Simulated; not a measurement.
Polymorphs of YCo2

Computed with an electronic-structure code, DFT PBE, scalar-relativistic, plane waves, PAW. All cells share a 420 eV cutoff and Γ-centred k meshes spaced at most 0.3 Å⁻¹ (0.19 for metals, 2π included).

Temperature and zero-point effects are left out. The comparison covers the computed candidates alone. The k mesh leaves about 4 meV/atom of noise in metals. Magnetic atoms first started from parallel or listed moments, and other orders weren't tried. The functional can misorder magnetic and non-magnetic phases.

| # | started from | space group | atoms | V (Å³/atom) | ΔE (meV/atom) | gap on mesh (eV) | net m per atom / largest site m (μB) |
| --- | --- | --- | --- | --- | --- | --- | --- |
| 1 | database cell | Fd-3m (No. 227) | 6 | 15.4 | 0 | 0.00 | 0.62 / 1.17 |
| 2 | fluorite type | Fm-3m (No. 225) | 3 | 19.0 | 1153 | 0.00 | 0.50 / 0.90 |

The lowest structure: Space group Fd-3m (No. 227), cubic, a = 7.178 Å. Around Y lie 12 Co at 2.98 Å and 4 Y at 3.11 Å; Co has 6 Co at 2.54 Å and 6 Y at 2.98 Å. Its energy against the elements is -0.19 eV/atom. Formation energies are uncorrected and refer to the lowest elemental structures computed at the same level.

Space group Fd-3m:1 (No. 227). a = 7.178 Å, b = 7.178 Å, c = 7.178 Å, α = 90.00°, β = 90.00°, γ = 90.00°
```csv
atom,site,symmetry,x,y,z
Y,8b,-43m,0.0000,0.0000,0.5000
Co,16c,.-3m,0.1250,0.1250,0.1250
```

The second: Space group Fm-3m (No. 225), cubic, a = 6.105 Å. Y is coordinated by 8 Co at 2.64 Å; around Co lie 4 Y at 2.64 Å and 6 Co at 3.05 Å.

Time and hardware: 6 of the runs behind this (inputs of 2 to 6 atoms) took 7.2 s to 3.1 min of wall time each (median 35 s), on 1 to 4 threads of Arm Neoverse V1 or Intel Xeon 6975P-C (Granite Rapids), where recorded. Launch command of the longest: `dft run input.yaml --threads 1 --pin off --max-ram 2560MiB --backend cpu --events-out ev --progress --plain --runs-dir out`. Some hosts were shared, so the times are rough. The program was a development build.
